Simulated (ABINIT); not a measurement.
Input of an ABINIT 10.8.3 (patched build) run:

run.abi

```
pp_dirpath "./"
pseudos "Ba.upf, C.upf"

acell 3*1.0
rprim
    -4.1640511999     4.1640511999     6.8681963719
     4.1640511999    -4.1640511999     6.8681963719
     4.1640511999     4.1640511999    -6.8681963719
ntypat 2
znucl 56 6
natom 3
typat 1 2 2
xred
     0.0000000000     0.0000000000     0.0000000000
     0.4129920000     0.4129920000     0.0000000000
     0.5870080000     0.5870080000     0.0000000000
chkprim 0
chksymtnons 0
tolsym 1.0e-6

ecut 41.0

kptopt 1
ngkpt 6 6 6
nshiftk 1
shiftk 0.0 0.0 0.0

ixc -116133

nband 13
occopt 3
tsmear 0.00183747

nstep 100
tolvrs 1.0e-10

iomode 3
prtwf 0
prtden 0
prteig 0
prtebands 0

ionmov 2
ntime 60
tolmxf 0.0002
optcell 2
dilatmx 1.08
ecutsm 0.5
```

Potentials or basis: PseudoDojo NC SR PBEsol v0.4.1 standard.

Launch:

```bash
$ mpirun --bind-to none -np 4 abinit run.abi > log 2>&1
```

Question: Estimate the relaxed cell.

Answer: a = 4.718 Å, b = 4.718 Å, c = 4.718 Å, α = 125.47°, β = 125.47°, γ = 80.76°.

Question: Predict the relaxed volume.

Answer: 22.38 Å³/atom.

Question: What does it give for the band gap on the k mesh?

Answer: 1.36 eV, indirect (least direct gap 2.13 eV).

Forces on the atoms (eV/Å):
```
Ba   0.000  0.000  0.000
C    0.000  0.000  0.002
C    0.000  0.000 -0.002
```

Caveat: this set's barium file shifts pressures by 1 GPa against other sets; this release of the barium file is off; spin-orbit coupling is left out, which moves the levels of the heavy elements. A k mesh can miss the band edges.

Run time: the PBEsol cell relaxation behind this (3 atoms in its input) took 4 min of wall time on 4 MPI ranks of Arm Neoverse V2. The host was shared, so the time is rough.
